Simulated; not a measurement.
# NaCrO2 (R-3m): a series of runs

The runs below take NaCrO2 through relaxation of cell and atoms, with RPBE+D3(BJ), PBE, LDA.

Program: an electronic-structure code. These are calculated values, not measurements. Logs are shortened: lines on timing, memory, paths and dates and some standing lists are left out, and cuts for length are marked.

## Step 1: The crystal as given

Symmetry: R-3m, No. 166, trigonal system. Conventional cell: a = 2.991 Å, b = 2.991 Å, c = 15.762 Å, α = 90.00°, β = 90.00°, γ = 120.00°. Cr (site symmetry -3m) is surrounded by 6 O at 2.02 Å. Around Na (site symmetry -3m) lie 6 O at 2.34 Å. Around O (site symmetry 3m) lie 3 Cr at 2.02 Å.

The cell is a database's computed one.

## Step 2: Relaxation of cell and atoms, RPBE+D3(BJ), collinear spin, ferromagnetic start

Input file input.yaml:

```yaml
crystal:
  lattice:
    - [1.4954021916, 0.8633708579, 5.2541103959]
    - [-1.4954021916, 0.8633708579, 5.2541103959]
    - [0.0, -1.7267417157, 5.2541103959]
  atoms:
    - { symbol: Cr, position: [0.0, 0.0, 0.0], spin: 3.0 }
    - { symbol: Na, position: [0.5, 0.5, 0.5] }
    - { symbol: O, position: [0.73280372, 0.73280372, 0.73280372] }
    - { symbol: O, position: [0.26719628, 0.26719628, 0.26719628] }
hamiltonian:
  xc: rpbe
  pseudopotentials: { kind: paw }
  dispersion: d3bj
magnetization:
  spin_polarized: true
kpoints:
  mp_grid: { grid: [10, 10, 10] }
scf:
  occupations: { method: fermi_dirac, width: 0.05 }
output:
  forces: true
  stress: true
relax:
  f_tol: 0.01
  max_steps: 40
  cell: { stress_tol: 0.05 }
```

Potentials or basis: built-in PAW.

The run is started by

```
> dft run input.yaml --threads 2 --pin off --max-ram 5632MiB --backend cpu --events-out ev --progress --plain --runs-dir out
```

Output:

```text
Warning: RAYON_NUM_THREADS=2 ignored (pool sized by the plan → 2); use --threads N
basis.fft_grid_basis auto: the FFT boxes are laid along the combinations [[1, 0, -1], [0, 1, -1], [0, 0, 1]] of the cell's own vectors, 2.991, 2.991 and 5.531 Å long. The dense box has 20×20×40 points. Along the cell's own vectors, as sized, it would have 40×40×40, 4.00 times as many. Of the 12 symmetry operations that the crystal satisfies within crystal.symmetry.tolerance (time reversal apart; of a slab, those that keep its plane) the dense box along the cell's own vectors carries 12, and the one as laid loses 8 of those. basis.fft_grid_basis: typed keeps the cell's own vectors: state it where this run's energies or levels are differenced outside the engine with another run's, or held beside a run that keeps those vectors.
Engine: dft, x86_64-unknown-linux-gnu
Pseudopotentials: kind: paw
Pseudopotential: Cr, paw, valence charge 14, recommended cutoff 420 eV (normal), Cr.paw
Pseudopotential: Na, paw, valence charge 9, recommended cutoff 420 eV (normal), Na.paw
Pseudopotential: O, paw, valence charge 6, recommended cutoff 420 eV (normal), O.paw
Functional definition: RPBE
  parameter kappa = 0.804
  parameter beta = 0.06672455060314922
  exchange = rpbe_x(kappa = kappa, mu = beta*pi^2/3)
  correlation = pbe_c(beta = beta)
Crystal: 4 atoms, lattice volume = 40.701 Å³
Basis set: ecut = 420 eV, 791 PW (Γ), FFT grids on a1−a3, a2−a3, a3, exchange–correlation on 40×40×80 points (8 copies of the dense FFT grid, shifted against one another)
Bands: 23, of which v1, the nominal top of the filled ones, is band 18 counted from 1 (17 counted from 0)
Symmetry: 12 space group operations
Space group: R-3m (ITA 166), of the structure as read, at distance tolerance 3.4e-5 Å
Magnetic group: BNS 166.97 (UNI 1327), of the structure as read, at distance tolerance 3.4e-5 Å
k-points: 116 of 1000
Non-local potential: Cr, projectors of the file, l = 0: 3, l = 1: 2, l = 2: 3, l = 3: 1
Non-local potential: Na, projectors of the file, l = 0: 3, l = 1: 2, l = 2: 1
Non-local potential: O, projectors of the file, l = 0: 2, l = 1: 2, l = 2: 1
PAW form: soft (Blöchl's): semilocal exchange-correlation on the pseudo side does not see the compensation charge
PAW frozen core: Cr, regenerated for the run's functional, and the local potential with it (the file was generated under x = pbe(κ = 0.804, μ = 0.2195149727645171), c = pbe(β = 0.06672455060314922))
PAW frozen core: Na, regenerated for the run's functional, and the local potential with it (the file was generated under x = pbe(κ = 0.804, μ = 0.2195149727645171), c = pbe(β = 0.06672455060314922))
PAW frozen core: O, regenerated for the run's functional, and the local potential with it (the file was generated under x = pbe(κ = 0.804, μ = 0.2195149727645171), c = pbe(β = 0.06672455060314922))
PAW one-centre angular grid: Cr, 590 points (default); XC on 64 Gauss nodes
PAW one-centre angular grid: Na, 110 points (default); XC on 64 Gauss nodes
PAW one-centre angular grid: O, 110 points (default); XC on 64 Gauss nodes
Initial density: superposition of atomic densities (chi_scale 0.1, normalization cell, long waves kept (reshape's long-wave potential 0.10 eV rms))
Starting moments: Σ|m| = 3 μB on 1 of 4 sites
[... 94 lines left out ...]
SCF iter   4: F=—  HF=-6016.928816 eV  |F-HF|=—  |Δ(HF+E_count)|=   5.63e-9  Δρ=1.01e-6 (↑9.61e-7 ↓1.01e-6)  dr2=3.56e-10  dr2_m=1.77e-11  M=3.000 μB ∫|m|=3.034 μB  β_m=0.51  ethr=3.72e-12  ⟨swp⟩=2.0  Hψ=7243  notcnv=0
SCF iter   5: F=—  HF=-6016.928816 eV  |F-HF|=—  |Δ(HF+E_count)|=   1.37e-9  Δρ=3.52e-7 (↑2.91e-7 ↓3.52e-7)  dr2=9.43e-11  dr2_m=7.20e-12  M=3.000 μB ∫|m|=3.034 μB  β_m=0.76  ethr=1.02e-12  ⟨swp⟩=2.0  Hψ=7540  notcnv=0
SCF iter   6: F=—  HF=-6016.928816 eV  |F-HF|=—  |Δ(HF+E_count)|=  5.36e-10  Δρ=6.46e-8 (↑6.46e-8 ↓5.59e-8)  dr2=7.53e-13  dr2_m=8.32e-13  M=3.000 μB ∫|m|=3.034 μB  β_m=0.81  ethr=1.00e-12  ⟨swp⟩=2.1  Hψ=7744  notcnv=0
SCF iter   7: F=-6016.928816 eV  HF=-6016.928816 eV  |F-HF|=9.09e-13  |Δ(HF+E_count)|=  8.19e-12  Δρ=4.00e-8 (↑2.29e-8 ↓4.00e-8)  dr2=1.52e-12  dr2_m=4.46e-14  M=3.000 μB ∫|m|=3.034 μB  ethr=1.00e-12  ⟨swp⟩=2.5  Hψ=15573  notcnv=0
SCF 7 converged in 7 iterations: F = -6016.928816 eV  dr2 = 1.52e-12
relax step   7: F+E_penalty+E_count = -6016.92881636 eV  Δ(F+E_penalty+E_count) = +3.603e-4 eV  max|allowed force component| = 2.570e-4 eV/Å  Δτ_max = 0.0000 Å  P = -0.008 GPa  Ω = 37.564 Å³  stress off target by 7.69e-3 GPa  SCF on the basis re-selected at this cell (its energy is not comparable with the rows above)  (7 SCF iters)
basis re-selected at this cell: Δ(F+E_penalty+E_count) = +3.603e-4 eV, ΔP = -0.010 GPa vs the last step (what re-selecting the basis moved, of the pressure what is left beyond the Pulay correction that the steps carried, after the strain that the cell walked since its last selection, with what the two solves' SCF thresholds leave and, on support functions, any second-order correction that the steps lacked; it is no measure of the basis error at this ecutwfc). This SCF's stress stands 7.69e-3 GPa from its target on what of the cell is left free (relax.cell.stress_tol is 5.00e-2 GPa) and its largest allowed force component is 2.57e-4 eV/Å (relax.f_tol is 1.00e-2 eV/Å): within both
SCF converged after 7 iterations
Magnetization: 3.0000 μB (19.0000 up, 16.0000 down)
Absolute magnetization: 3.0364 μB (∫|ρ↑−ρ↓|, with the PAW one-centre terms)
Spin contamination: 0.0163 ħ² per cell (⟨S²⟩ above its minimum at these occupations)
Per-site moments (μB) at R_I (Å): [(2.3921253371240883, 0.8190136005826089), (5.085742938751735e-5, 0.929017802365524), (0.0324444644905746, 0.8190136005826099), (0.0324444644905748, 0.8190136005826089)]
Free energy (F): -6016.928816 eV
Harris-Foulkes:  -6016.928816 eV  (|F-HF|=9.09e-13)
Internal energy: -6016.928816 eV  (E = F + TS)
E sigma→0 (E₀):  -6016.928816 eV
Entropy (-TS):   -0.000000 eV (-0.000 meV/atom)
Fermi energy:    12.731575 eV
--- Per-component energies (eV) ---
  E_band       = -355.267796
  E_kinetic    = 820.266132
  E_local      = -3142.501972  (includes V_loc(G=0)·N_el)
  E_nonlocal   = 290.926163
  E_hartree    = 1222.529529
  E_xc         = -329.507059
  E_vxc        = -419.718175  (∫ρ·V_xc dr)
  E_paw        = -1785.624051  (= ΣΔE_a)
  E_vpaw       = -349.304119  (= ΣTr[D̂ρ^β])
  E_aug_tail   = 0.005140  (compensation charges beyond the density's cutoff)
  E_ewald      = -3087.925960
  E_disp       = -4.979140  (pairwise vdW)
  E_core_change = -0.117598  (= ΣΔE_core)
  E_smearing   = -0.000000  (= −TS)
  E_closure    = -0.000000  (closes the sum)
  Σ components = -6016.928816   (vs F -6016.928816, Δ=0.00e0)
--- Forces (eV/Å), atoms counted from 1 ---
  atom   1  Cr    -0.00000000     0.00000000    -0.00000000
  atom   2  Na    -0.00000000     0.00000000     0.00000000
  atom   3  O      0.00000000     0.00000000     0.00025695
  atom   4  O      0.00000000    -0.00000000    -0.00025695
  max |Σ_I F_I| component: 3.47e-18 eV/Å
--- Stress (GPa, compression-positive) ---
       -0.007694       0.000000      -0.000000
        0.000000      -0.007694       0.000000
       -0.000000      -0.000000      -0.007489
  P = ⅓ Tr σ = -0.0076 GPa (-0.076 kbar)
--- Relaxed structure (5 steps of the walk, 5 accepted, 2 SCFs on fresh bases) ---
  F+E_penalty+E_count = -6016.92881636 eV   max|allowed force component| = 2.570e-4 eV/Å   (the final SCF, on the basis selected at the relaxed cell)
  cell:  # Å, volume = 37.5643 Å³
    - [1.464892840170698, 0.8457562756225374, 5.053277304284918]
    - [-1.464892840170698, 0.8457562756225374, 5.053277304284918]
    - [1.9246442567005793e-34, -1.691512551196986, 5.053277304292966]
  atoms:
    - { symbol: Cr, position: [-3.23616823030951e-31, -3.236242016090727e-31, 6.471890957576414e-31] }
    - { symbol: Na, position: [0.5000000000000001, 0.5000000000000001, 0.5000000000000001] }
    - { symbol: O, position: [0.7352482657064727, 0.7352482657064727, 0.7352482657064728] }
    - { symbol: O, position: [0.2647517342935275, 0.2647517342935275, 0.26475173429352755] }
```

It took 28 s on 2 threads of Intel Xeon Platinum 8488C (Sapphire Rapids), shared host; peak memory 0.55 GiB.

What came out:

| Quantity | Value |
| --- | --- |
| Free energy | -6016.9288 eV |
| Relaxed volume | 9.39 Å³/atom |
| Relaxed cell | a = 5.329 Å, b = 5.329 Å, c = 5.329 Å, α = 31.91°, β = 31.91°, γ = 31.91° |
| Space group after relaxing (to 0.05 Å) | R-3m (No. 166) |
| Energy gained by relaxing | 30.4 meV/atom |
| Ionic steps | 7 |
| Pressure after relaxing | 0.0 GPa |
| Band gap on the k mesh | 1.24 eV |
| Net moment | 3.00 μB per cell |
| Absolute moment | 3.04 μB per cell |
| Site moments | Cr +2.39; Na +0.00; O +0.03 μB |

Step by step:
```csv
step,energy change (eV),largest force (eV/Å),volume (Å³)
1,0.0000,0.0809,40.70
2,-0.1029,0.0155,38.89
3,-0.1290,0.0032,37.48
4,-0.1287,0.0009,37.65
5,-0.1214,0.0017,37.65
6,-0.1218,0.0002,37.56
7,-0.1214,0.0003,37.56
```

Final structure:
```
CELL_PARAMETERS angstrom
1.46489 0.84576 5.05328
-1.46489 0.84576 5.05328
0.00000 -1.69151 5.05328
ATOMIC_POSITIONS crystal
Cr 0.00000 0.00000 0.00000
Na 0.50000 0.50000 0.50000
O 0.73525 0.73525 0.73525
O 0.26475 0.26475 0.26475
```

Caveat: the plane-wave basis is chosen anew once the cell has moved, so the energies of steps on either side of that aren't comparable; the pressure holds a Pulay correction of +0.6 GPa for the finite cutoff; a cell with one magnetic atom can't hold antiferromagnetic order, which such compounds often take; the PAW data sets come from PBE, with cores solved anew for the run's functional, which leaves a small shift of forces and pressure. A k mesh can miss the band edges.

## Step 3: Relaxation of cell and atoms, PBE, collinear spin, ferromagnetic start

input.yaml, as its differences from that of step 2:

```diff
@@ -11,5 +11,4 @@
 hamiltonian:
-  xc: rpbe
+  xc: pbe
   pseudopotentials: { kind: paw }
-  dispersion: d3bj
 magnetization:
```

Potentials or basis: built-in PAW.

The run is started by

```
> dft run input.yaml --threads 2 --pin off --max-ram 5632MiB --backend cpu --events-out ev --progress --plain --runs-dir out
```

Wall time 15 s (2 threads of AMD EPYC 9R45 (Zen 5), shared host); peak memory 0.54 GiB.

Results (log left out):

```
Free energy                            : -6001.6627 eV
Relaxed volume                         : 10.52 Å³/atom
Relaxed cell                           : a = 5.604 Å, b = 5.604 Å, c = 5.604 Å, α = 31.27°, β = 31.27°, γ = 31.27°
Space group after relaxing (to 0.05 Å) : R-3m (No. 166)
Energy gained by relaxing              : 4.6 meV/atom
Ionic steps                            : 7
Pressure after relaxing                : 0.0 GPa
Band gap on the k mesh                 : 1.43 eV
Net moment                             : 3.00 μB per cell
Absolute moment                        : 3.05 μB per cell
Site moments                           : Cr +2.44; Na +0.00; O +0.02 μB
```

Step by step:
```csv
step,energy change (eV),largest force (eV/Å),volume (Å³)
1,0.0000,0.0400,40.70
2,-0.0111,0.0071,41.41
3,-0.0123,0.0044,41.98
4,-0.0123,0.0004,42.00
5,-0.0184,0.0006,42.00
6,-0.0182,0.0000,42.08
7,-0.0185,0.0000,42.08
```

Final structure:
```
Cr Na O
1.0
     1.51014    0.87188    5.32601
    -1.51014    0.87188    5.32601
     0.00000   -1.74376    5.32601
Cr Na O
1 1 2
Cartesian
  0.0000 0.0000 0.0000
  0.0000 0.0000 7.9890
  0.0000 0.0000 11.6909
  0.0000 0.0000 4.2871
```

Caveat: the plane-wave basis is chosen anew once the cell has moved, so the energies of steps on either side of that aren't comparable; the pressure holds a Pulay correction of +0.6 GPa for the finite cutoff; a cell with one magnetic atom can't hold antiferromagnetic order, which such compounds often take. A k mesh can miss the band edges.

## Step 4: Relaxation of cell and atoms, LDA, collinear spin, ferromagnetic start

input.yaml, as its differences from that of step 3:

```diff
@@ -11,3 +11,3 @@
 hamiltonian:
-  xc: pbe
+  xc: lda
   pseudopotentials: { kind: paw }
```

Potentials or basis: built-in PAW.

The run is started by

```
> dft run input.yaml --threads 2 --pin off --max-ram 5632MiB --backend cpu --events-out ev --progress --plain --runs-dir out
```

Output:

```text
Warning: RAYON_NUM_THREADS=2 ignored (pool sized by the plan → 2); use --threads N
basis.fft_grid_basis auto: the FFT boxes are laid along the combinations [[1, 0, -1], [0, 1, -1], [0, 0, 1]] of the cell's own vectors, 2.991, 2.991 and 5.531 Å long. The dense box has 20×20×40 points. Along the cell's own vectors, as sized, it would have 40×40×40, 4.00 times as many. Of the 12 symmetry operations that the crystal satisfies within crystal.symmetry.tolerance (time reversal apart; of a slab, those that keep its plane) the dense box along the cell's own vectors carries 12, and the one as laid loses 8 of those. basis.fft_grid_basis: typed keeps the cell's own vectors: state it where this run's energies or levels are differenced outside the engine with another run's, or held beside a run that keeps those vectors.
[... 5 set-up lines as earlier in the session ...]
Functional definition: SPW92
  exchange = slater_x
  correlation = pw_c
Crystal: 4 atoms, lattice volume = 40.701 Å³
Basis set: ecut = 420 eV, 791 PW (Γ), FFT grids on a1−a3, a2−a3, a3
Bands: 23, of which v1, the nominal top of the filled ones, is band 18 counted from 1 (17 counted from 0)
[... 2 set-up lines as earlier in the session ...]
Magnetic group: BNS 166.97 (UNI 1327), of the structure as read, at distance tolerance 3.4e-5 Å
k-points: 116 of 1000
[... 11 set-up lines as earlier in the session ...]
Starting moments: Σ|m| = 3 μB on 1 of 4 sites
Initial wavefunctions: pseudopotential atomic-orbital guess
Functional: x = slater, c = lda
[... 97 lines left out ...]
basis re-selected at this cell: Δ(F+E_penalty+E_count) = +5.210e-4 eV, ΔP = -0.012 GPa vs the last step (what re-selecting the basis moved, of the pressure what is left beyond the Pulay correction that the steps carried, after the strain that the cell walked since its last selection, with what the two solves' SCF thresholds leave and, on support functions, any second-order correction that the steps lacked; it is no measure of the basis error at this ecutwfc). This SCF's stress stands 2.47e-2 GPa from its target on what of the cell is left free (relax.cell.stress_tol is 5.00e-2 GPa) and its largest allowed force component is 2.93e-3 eV/Å (relax.f_tol is 1.00e-2 eV/Å): within both
SCF converged after 7 iterations
Magnetization: 3.0000 μB (19.0000 up, 16.0000 down)
Absolute magnetization: 3.0251 μB (∫|ρ↑−ρ↓|, with the PAW one-centre terms)
Spin contamination: 0.0183 ħ² per cell (⟨S²⟩ above its minimum at these occupations)
Per-site moments (μB) at R_I (Å): [(2.3698530116765597, 0.81764561324867), (0.0008737064511516758, 0.9529956915828), (0.03865388724416223, 0.8176456132486701), (0.0386538872441623, 0.81764561324867)]
Free energy (F): -5902.739705 eV
Harris-Foulkes:  -5902.739705 eV  (|F-HF|=5.46e-12)
Internal energy: -5902.739685 eV  (E = F + TS)
E sigma→0 (E₀):  -5902.739695 eV
Entropy (-TS):   -0.000021 eV (-0.005 meV/atom)
Fermi energy:    11.744630 eV
--- Per-component energies (eV) ---
  E_band       = -383.146008
  E_kinetic    = 814.205611
  E_local      = -3250.600568  (includes V_loc(G=0)·N_el)
  E_nonlocal   = 302.833378
  E_hartree    = 1259.702511
  E_xc         = -322.558351
  E_vxc        = -415.010815  (∫ρ·V_xc dr)
  E_paw        = -1680.877789  (= ΣΔE_a)
  E_vpaw       = -353.984211  (= ΣTr[D̂ρ^β])
  E_aug_tail   = 0.005499  (compensation charges beyond the density's cutoff)
  E_ewald      = -3026.149834
  E_core_change = 0.699858  (= ΣΔE_core)
  E_smearing   = -0.000021  (= −TS)
  E_closure    = 0.000000  (closes the sum)
  Σ components = -5902.739705   (vs F -5902.739705, Δ=0.00e0)
--- Forces (eV/Å), atoms counted from 1 ---
  atom   1  Cr     0.00000000     0.00000000    -0.00000000
  atom   2  Na    -0.00000000     0.00000000    -0.00000000
  atom   3  O      0.00000000     0.00000000     0.00292656
  atom   4  O     -0.00000000    -0.00000000    -0.00292656
  max |Σ_I F_I| component: 2.31e-18 eV/Å
--- Stress (GPa, compression-positive) ---
       -0.023909       0.000000      -0.000000
        0.000000      -0.023909      -0.000000
       -0.000000      -0.000000      -0.024665
  P = ⅓ Tr σ = -0.0242 GPa (-0.242 kbar)
--- Relaxed structure (5 steps of the walk, 5 accepted, 2 SCFs on fresh bases) ---
  F+E_penalty+E_count = -5902.73970537 eV   max|allowed force component| = 2.927e-3 eV/Å   (the final SCF, on the basis selected at the relaxed cell)
  cell:  # Å, volume = 38.8102 Å³
    - [1.4744291213831353, 0.8512620501479241, 5.153558711748418]
    - [-1.4744291213831353, 0.8512620501479241, 5.153558711748418]
    - [3.4320308908000634e-34, -1.702524100246805, 5.15355871175652]
  atoms:
    - { symbol: Cr, position: [-3.4392189821569276e-20, -3.4392189821569204e-20, -3.439218982250796e-20] }
    - { symbol: Na, position: [0.5, 0.5, 0.4999999999999999] }
    - { symbol: O, position: [0.7323231252052406, 0.7323231252052406, 0.7323231252052403] }
    - { symbol: O, position: [0.26767687479475955, 0.26767687479475955, 0.2676768747947595] }
```

Wall time 15 s (2 threads of AMD EPYC 9R45 (Zen 5), shared host); peak memory 0.52 GiB.

Results:

```yaml
Free_energy: -5902.7397 eV
Relaxed_volume: 9.70 Å³/atom
Relaxed_cell: a = 5.427 Å, b = 5.427 Å, c = 5.427 Å, α = 31.53°, β = 31.53°, γ = 31.53°
Space_group_after_relaxing_to_0.05_Å: R-3m (No. 166)
Energy_gained_by_relaxing: 14.1 meV/atom
Ionic_steps: 7
Pressure_after_relaxing: 0.0 GPa
Band_gap_on_the_k_mesh: 0.72 eV
Net_moment: 3.00 μB per cell
Absolute_moment: 3.03 μB per cell
Site_moments: Cr +2.37; Na +0.00; O +0.04 μB
```

Forces on the atoms (eV/Å):
```
Cr   0.000  0.000  0.000
Na   0.000  0.000  0.000
O    0.000  0.000  0.003
O    0.000  0.000 -0.003
```

The path:
```
step  energy change (eV)  largest force (eV/Å)  volume (Å³)
   1              0.0000                0.5388        40.70
   2             -0.0506                0.1979        39.66
   3             -0.0643                0.0225        38.85
   4             -0.0641                0.0006        38.90
   5             -0.0562                0.0018        38.90
   6             -0.0568                0.0028        38.81
   7             -0.0562                0.0029        38.81
```

Final structure:
```
Cr Na O
1.0
     1.47443    0.85126    5.15356
    -1.47443    0.85126    5.15356
     0.00000   -1.70252    5.15356
Cr Na O
1 1 2
Direct
  0.00000 0.00000 0.00000
  0.50000 0.50000 0.50000
  0.73232 0.73232 0.73232
  0.26768 0.26768 0.26768
```

Caveat: the plane-wave basis is chosen anew once the cell has moved, so the energies of steps on either side of that aren't comparable; the pressure holds a Pulay correction of +0.9 GPa for the finite cutoff; a cell with one magnetic atom can't hold antiferromagnetic order, which such compounds often take; the PAW data sets come from PBE, with cores solved anew for the run's functional, which leaves a small shift of forces and pressure. A k mesh can miss the band edges.

## Step 5: Summary

```tsv
level	gap on the mesh (eV)	pressure (GPa)	moment (μB)	relaxed volume (Å³/atom)
RPBE+D3(BJ)	1.24	0.0	3.00	9.39
PBE	1.43	0.0	3.00	10.52
LDA	0.72	0.0	3.00	9.70
```

Alike in all rows: task relaxation of cell and atoms; potentials or basis built-in PAW; spin collinear, ferromagnetic start; cell relaxed; k mesh 10 × 10 × 10; cutoff (eV) 420; smearing fermi-dirac 0.05 eV.

Caveats: the plane-wave basis is chosen anew once the cell has moved, so the energies of steps on either side of that aren't comparable; a cell with one magnetic atom can't hold antiferromagnetic order, which such compounds often take; the PAW data sets come from PBE, with cores solved anew for the run's functional, which leaves a small shift of forces and pressure (some runs).

Absolute energies hang on the potentials; compare differences alone.
